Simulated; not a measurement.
GdP (Fm-3m); U = 3 eV on Gd f.

```
Gd P
1.0
     0.00000    2.86994    2.86994
     2.86994    0.00000    2.86994
     2.86994    2.86994    0.00000
Gd P
1 1
Direct
  0.00000 0.00000 0.00000
  0.50000 0.50000 0.50000
```

The geometry is a structure from the Materials Project, held fixed and not relaxed.

Settings: PBE, 9×9×9 k mesh, Fermi–Dirac smearing of 0.05 eV. LAPW is all-electron LAPW. Site moments are integrated in spheres about the atoms. Start moments (μB): Gd1 7. DFT+U (Dudarev's form): U = 3.0 eV on Gd f.

The self-consistent cycle went as follows.

```csv
iteration,Harris–Foulkes energy less the last (meV),density residual (eV),M (μB),∫|m| (μB)
1,-198.496,1.3e+00,7.0023,7.1312
2,86.310,1.3e-01,6.9967,7.1635
3,40.083,1.4e-02,6.9936,7.1787
4,6.123,7.0e-04,6.9919,7.1907
5,0.928,2.5e-05,6.9913,7.1953
6,0.388,6.2e-06,6.9911,7.1972
7,-0.020,2.4e-05,6.9909,7.1997
8,0.001,2.3e-07,6.9908,7.2009
9,0.000,8.1e-08,6.9908,7.2012
10,0.000,6.5e-09,6.9908,7.2012
11,0.000,3.4e-11,6.9908,7.2013
```

Site moments (μB): Gd1 7.06, P2 -0.09. Cell moment 6.99 μB.

Spin–orbit coupling is left out although heavy atoms are present. With open f shells a run can end in a state that isn't the lowest. The magnetic state is the one that this cell and start allow. It needn't be the compound's measured order, which may need a larger cell or be absent.

The run behind this (2 atoms in its input) took 30 s of wall time on one thread of Arm Neoverse V1, with a peak memory of 0.44 GiB. The command was `dft run input.yaml --threads 1 --pin off --max-ram 3072MiB --backend cpu --events-out ev --progress --plain --runs-dir out`. The host was shared with other jobs. The program was a development build.
